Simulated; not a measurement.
**NaScSe$_{2}$: the gap against volume**

NaScSe$_{2}$, R-3m, a = 3.926 Å, c = 20.646 Å. The structure is a COD entry; whether it is the stable form wasn't checked. The program: r2SCAN, PAW, 500 eV, Γ-centred 9×9×9 mesh on 4 atoms, Gaussian smearing 0.02 eV; no spin polarisation. Shape and atoms are relaxed at each volume; x = ln(V/V0) with V0 = 22.966 Å³/atom. The gap is read at the mesh points alone.

```
      x gap y (eV)
-0.0619       1.558
-0.0305           ?
 0.0000       1.670
 0.0296       1.720
 0.0583       1.761
```

Q: Fit a straight line to the other rows, give the volume deformation potential of the gap and its pressure coefficient, and predict the missing gap. B0 = 46.7 GPa.

A: Means x = 0.006500, y = 1.6772; Σ(Δx)² = 0.007938, ΣΔxΔy = 0.01353; the slope is their ratio. y = 1.6662 + 1.7045 x. The slope is the deformation potential a = dE_g/d ln V = 1.70 eV, and dE_g/dP = −a/B0 = -36.5 meV/GPa. At x = -0.0305 the fit asked for gives 1.614 eV. The run gave 1.618 eV, so the fit is 0.004 eV too low, within twice the rms miss on the fitted rows (0.004 eV).

An odd mesh misses points on the zone edge, so a gap read on it can be too wide. Spin-orbit coupling is left out; it would lift a valence top of Se p states by 0.1 to 0.15 eV. Semilocal functionals give gaps under the measured ones; changes of the gap mostly carry over better.

Wall time of the runs with 4 atoms in the input, where recorded: r2SCAN fixed-volume relaxation (4 runs), 2 to 2.7 min each; r2SCAN cell relaxation, 2.5 min. They ran on one thread (processor not recorded). Each time covers all that its run computed. The program was a development build.
